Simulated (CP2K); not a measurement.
## In2Au under changes of volume

One of the cells (22.907 Å³/atom); the others are scaled copies at fixed shape and fractional positions:

```xyz
3
Lattice="4.5976 0.0000 0.0000 2.2988 3.9816 0.0000 2.2988 1.3272 3.7539" Properties=species:S:1:pos:R:3 pbc="T T T"
Au    0.0000    0.0000    0.0000
In    6.8964    3.9816    2.8154
In    2.2988    1.3272    0.9385
```

| Item | Value |
| --- | --- |
| Program | CP2K 2026.2 |
| Functional | PBEsol |
| Potentials or basis | POTENTIAL_UZH Au GTH-PBE-q11, In GTH-PBE-q13; TZVP-MOLOPT-PBE-GTH basis |
| Density cutoff | 6803 eV |
| k mesh | 7 × 7 × 7 |
| Occupations | fermi-dirac, width 0.05 eV |
| Spin | no spin polarisation |

```csv
volume (Å³/atom),energy over the lowest point (meV/atom),pressure (GPa)
21.532,?,?
21.990,36.99,6.8
22.448,20.73,4.8
22.907,9.84,3.1
23.365,3.15,1.7
23.823,0.00,0.4
24.281,0.22,-0.7
```

Question: What does the run at 21.532 Å³/atom give?

Answer: Energy over the lowest point 59.35 meV/atom; pressure 9.1 GPa.

Worked out: A Birch-Murnaghan fit of order 3 (a polynomial in V^(-2/3)) to the other rows has its minimum at 24.03 Å³/atom with B0 = V·E''(V) = 52 GPa (rough, since the energies scatter). It gives 59.11 meV/atom at 21.532 Å³/atom, against the run's 59.35, and -dE/dV = 8.9 GPa, against 9.1.

Energies are extrapolated to zero smearing.

Caveats: with these potentials and basis sets, volumes of gold and of layered tellurides can stand 1.5 % and more from those of plane-wave programs; the potentials were made for another functional, which shifts forces and pressure; the basis of atomic orbitals isn't converged, which shifts pressures, moduli and gaps.

Run times: 7 timed runs behind this (PBEsol single point; inputs of 3 atoms) took 2.3 to 2.9 min of wall time each (median 2.5 min), on one thread of Arm Neoverse V1. Launch command: `OMP_NUM_THREADS=1 cp2k.psmp -i in2au_eos.inp -o in2au_eos.out`. The hosts were shared with other jobs.
